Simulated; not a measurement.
# AlP: the cost of one run

Computed with an electronic-structure code (DFT PBE, scalar-relativistic, plane waves, PAW, unless a step's input says otherwise).

7 further runs of the same task are left out: 7 set aside as unsound or not needed. Runs told in other sessions of the task aren't counted.

### Step 1. The starting structure

The structure is hexagonal, space group P6_3mc (No. 186). Conventional cell: a = 3.887 Å, b = 3.887 Å, c = 6.380 Å, α = 90.00°, β = 90.00°, γ = 120.00°. Al (site symmetry 3m) is surrounded by 4 P at 2.38 to 2.39 Å. P (site symmetry 3m) has 4 Al at 2.38 to 2.39 Å in its first shell of neighbours.

Structure file:

```
Al P
1.0
     3.88744    0.00000    0.00000
    -1.94372    3.36662    0.00000
     0.00000    0.00000    6.38034
Al P
2 2
Cartesian
  0.0000 2.2444 0.0003
  1.9437 1.1222 3.1904
  0.0000 2.2444 2.3924
  1.9437 1.1222 5.5825
```

It goes back to an entry of the Materials Project, which need not be the stable form.

This cell was relaxed beforehand with the same method: volume 20.88 Å³/atom, gap on the mesh 2.00 eV.

### Step 5. The grid

The energy is mapped over two normal modes frozen in (zone-centre modes of the cell shown, which folds in the wave vector (0, 0, 1/2) of the primitive cell).

- amplitude of mode 4 (85 cm⁻¹), largest displacement: 11 values from −0.623 to 0.623 Å
- amplitude of mode 6 (85 cm⁻¹), largest displacement: 11 values from −0.623 to 0.623 Å

Nothing else is relaxed (the cell and all other modes fixed). Energies count from the relaxed high-symmetry cell. Points are written as (first, second).

Displacement patterns for an amplitude of 1 (Å):

| atom | x1 | y1 | z1 | x2 | y2 | z2 |
| --- | --- | --- | --- | --- | --- | --- |
| Al1 | 0.168 | 0.000 | 0.000 | 0.000 | 0.168 | 0.000 |
| Al2 | -0.168 | 0.000 | 0.000 | 0.000 | -0.168 | 0.000 |
| Al3 | 0.992 | 0.000 | 0.000 | 0.000 | 0.992 | 0.000 |
| Al4 | -0.992 | 0.000 | 0.000 | 0.000 | -0.992 | 0.000 |
| P5 | 1.000 | 0.000 | 0.000 | 0.000 | 1.000 | 0.000 |
| P6 | -1.000 | 0.000 | 0.000 | 0.000 | -1.000 | 0.000 |
| P7 | -0.094 | 0.000 | 0.000 | 0.000 | -0.094 | 0.000 |
| P8 | 0.094 | 0.000 | 0.000 | 0.000 | 0.094 | 0.000 |

(The set-up runs are not shown.)

### Step 6. Point (−0.125 Å, −0.125 Å)

File input.yaml:

```yaml
crystal:
  lattice:
    - [3.887439441, 0.0, 0.0]
    - [-1.9437197205, 3.3666213116, 0.0]
    - [0.0, 0.0, 12.7606898798]
  atoms:
    - { symbol: Al, position: [0.3248597864, 0.6604635998, 2.16503e-05] }
    - { symbol: Al, position: [0.3418068802, 0.6728697335, 0.5000216503] }
    - { symbol: Al, position: [0.6164996704, 0.2966085432, 0.2500216503] }
    - { symbol: Al, position: [0.7168336629, 0.3700581234, 0.7500216503] }
    - { symbol: P, position: [0.2827761873, 0.6296562671, 0.1874783497] }
    - { symbol: P, position: [0.3838904794, 0.7036770663, 0.6874783497] }
    - { symbol: P, position: [0.6714346156, 0.3368237142, 0.4374783497] }
    - { symbol: P, position: [0.6618987177, 0.3298429524, 0.9374783497] }
basis:
  ecutwfc: 420
kpoints:
  mp_grid: { grid: [9, 9, 2] }
hamiltonian:
  xc: pbe
  pseudopotentials: { kind: paw, paw: { folder: soft_1 } }
scf:
  occupations: { method: gaussian, width: 0.05 }
output:
  forces: true
  stress: true
  eigenvalues: true
```

On the command line:

```
$ dft run input.yaml --threads 2 --pin off --max-ram 4096MiB --backend cpu --events-out ev --progress --plain --runs-dir out
```

**Question.** How long does this run take on 2 threads of Arm Neoverse N1, shared host, and how much memory does it need?

About 33 s, with a peak of 0.52 GiB.
